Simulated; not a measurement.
## Pressure against volume: ZnAg

```xyz
2
Lattice="3.1560 0.0000 0.0000 0.0000 3.1560 0.0000 0.0000 0.0000 3.1560" Properties=species:S:1:pos:R:3 pbc="T T T"
Zn    1.5780    1.5780    1.5780
Ag    0.0000    0.0000    0.0000
```

Conventional cell: a = 3.156 Å, b = 3.156 Å, c = 3.156 Å, α = 90.00°, β = 90.00°, γ = 90.00°. Zn (atom 1) has 8 Ag at 2.73 Å as nearest neighbours. Ag (atom 2) is surrounded by 8 Zn at 2.73 Å.

The cell is COD entry 9008800, as deposited and not checked against the literature; nothing was relaxed.

Levels of theory: DFT, PBE, all-electron LAPW, scalar-relativistic; DFT, PBE, PAW with the program's default frozen-core files, scalar-relativistic.

For LAPW: a Γ-centred 12×12×12 k mesh, Fermi–Dirac smearing of 0.03 eV, basis error target 0.25 meV/atom, no spin polarisation. PAW takes a cutoff of 420 eV at this cell. The runs share mesh, smearing and spin set-up. Plane-wave (PAW) pressures include the program's estimate of the Pulay term.

The cell above is scaled evenly, with fractional coordinates and shape held.

| V/V(cell) | V (Å³/atom) | P, LAPW (GPa) | P, PAW (GPa) | free energy over the lowest listed, PAW (meV/atom) |
| --- | --- | --- | --- | --- |
| 0.9405 | 14.782 | 10.35 | 10.36 | 40.2 |
| 0.9700 | 15.246 | 6.20 | 6.20 | 16.4 |
| 1.0000 | 15.717 | 2.69 | 2.68 | 3.5 |
| 1.0300 | 16.189 | -0.22 | -0.23 | 0.0 |
| 1.0600 | 16.660 | ? | ? | ? |

Question: Fill in the row V/V(cell) = 1.0600.

Answer: P, LAPW (GPa) = -2.62, P, PAW (GPa) = -2.63, free energy over the lowest listed, PAW (meV/atom) = 4.3.

Question: What do Birch–Murnaghan fits to the pressures give?

Answer: LAPW: V0 = 16.15 Å³/atom, B0 = 92 GPa, B0′ = 5.5; PAW: V0 = 16.15 Å³/atom, B0 = 92 GPa, B0′ = 5.5.

PAW's V0 lies -0.01 % from the all-electron value and its B0 0.2 %. Symmetry fixes shape and coordinates here, so this is the relaxed modulus.

Time and hardware: 10 timed runs behind this (inputs of 2 atoms) needed 2.6 to 16 s of wall time each (median 12 s), on one thread (processor not recorded). The program was a development build.
